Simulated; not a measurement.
**Hf on a Ti site in TiAl**

The calculation used DFT PBE, scalar-relativistic, plane waves, PAW. Run with 420 eV cutoff, 5×5×5 k-mesh, Gaussian smearing of 0.10 eV, no spin polarisation.

Host crystal, relaxed:

```cif
data_structure
_symmetry_space_group_name_H-M 'P 1'
_symmetry_Int_Tables_number 1
_cell_length_a 2.8216
_cell_length_b 2.8216
_cell_length_c 4.0783
_cell_angle_alpha 90.000
_cell_angle_beta 90.000
_cell_angle_gamma 90.000
_cell_volume 32.47
loop_
_atom_site_label
_atom_site_type_symbol
_atom_site_fract_x
_atom_site_fract_y
_atom_site_fract_z
_atom_site_occupancy
Ti1 Ti 0.50000 0.50000 0.50000 1
Al1 Al 0.00000 0.00000 0.00000 1
```

Supercell of 16 atoms, rows in host cell vectors: 0 -2 1; -2 0 -1; 2 0 -1. Atoms relax at the host's cell, keeping the symmetry that the supercell leaves at the site. The cell is small, so energies carry finite-size errors of tenths of an eV. The host is a metal. Atoms are taken from and returned to the elements' standard states.

Spin-orbit coupling is left out, which matters for the bands and energies of heavy elements.

Defect: Hf on a Ti site set at (0.500, 0.500, 0.500) of the host cell. Before relaxation its nearest neighbours are 4 Ti at 2.82 Å, 8 Al at 2.85 Å.

```json
{"charge": "0", "E_f at the valence band top (eV)": "0.25", "moment (μB)": "0.00", "largest move (Å)": "0.03", "atoms near the site": "4 Ti at 2.86 Å, 8 Al at 2.88 Å"}
```

Cost: 5 of the runs behind this took 1.9 to 62 s of wall time each (median 15 s), on 1 to 4 threads of Intel Xeon at 2.5 GHz (Skylake/Cascade Lake), where recorded. Among them: PBE single point, 15 s on 4 threads; PBE relaxation, 62 s on 4 threads. This isn't a like-for-like benchmark. Some machines were shared, so the times are rough. The program was a development build.
